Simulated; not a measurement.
**Hf3N2: a faulty run and its cure**

The input below was meant for crystalline Hf3N2, with PBEsol, plane waves and PAW.

```yaml
crystal:
  lattice:
    - [1.5994260774, 0.9234290764, 7.7548432223]
    - [-1.5994260774, 0.9234290764, 7.7548432223]
    - [0.0, -1.8468581527, 7.7548432223]
  atoms:
    - { symbol: Hf, position: [0.77941866, 0.77941866, 0.77941866] }
    - { symbol: Hf, position: [0.22058134, 0.22058134, 0.22058134] }
    - { symbol: Hf, position: [0.0, 0.0, 0.0] }
    - { symbol: "N", position: [0.61191553, 0.61191553, 0.61191553] }
    - { symbol: "N", position: [0.38808447, 0.38808447, 0.38808447] }
basis:
  ecutwfc: 420
kpoints:
  mp_grid: { grid: [12, 12, 12] }
hamiltonian:
  xc: pbesol
  hubbard: { sites: [{ species: Fe, l: d, u_eff: 4.0 }] }
scf:
  occupations: { method: gaussian, width: 0.1 }
output:
  forces: true
  stress: true
  eigenvalues: true
```

Command:

```bash
dft run input.yaml --threads 1 --pin off --max-ram 2560MiB --backend cpu --events-out ev --progress --plain --runs-dir out
```

The program printed:

```text
Error: inconsistent input (hamiltonian.hubbard.sites[].species, crystal.atoms): hamiltonian.hubbard: Fe is not a species of this cell
```

Question: What is the cause?
A. A Hubbard U on a species that isn't in the cell
B. A smearing wider than the gap allows
C. An SCF threshold too tight for the iterations allowed
D. A key that the program doesn't know
E. Starting moments without spin polarisation

Answer: A. The entry names no atom of the cell. The cure is the entry removed.

Fix:

```diff
 hamiltonian:
-  hubbard: { sites: [{ species: Fe, l: d, u_eff: 4.0 }] }
```

The mended run converges, with no gap, a pressure of -2.17 GPa.

The mended run took 25 s on 1 thread of Oxide Virtual Turin-like Processor (Zen 5), with other jobs on the host, peak memory 0.74 GiB.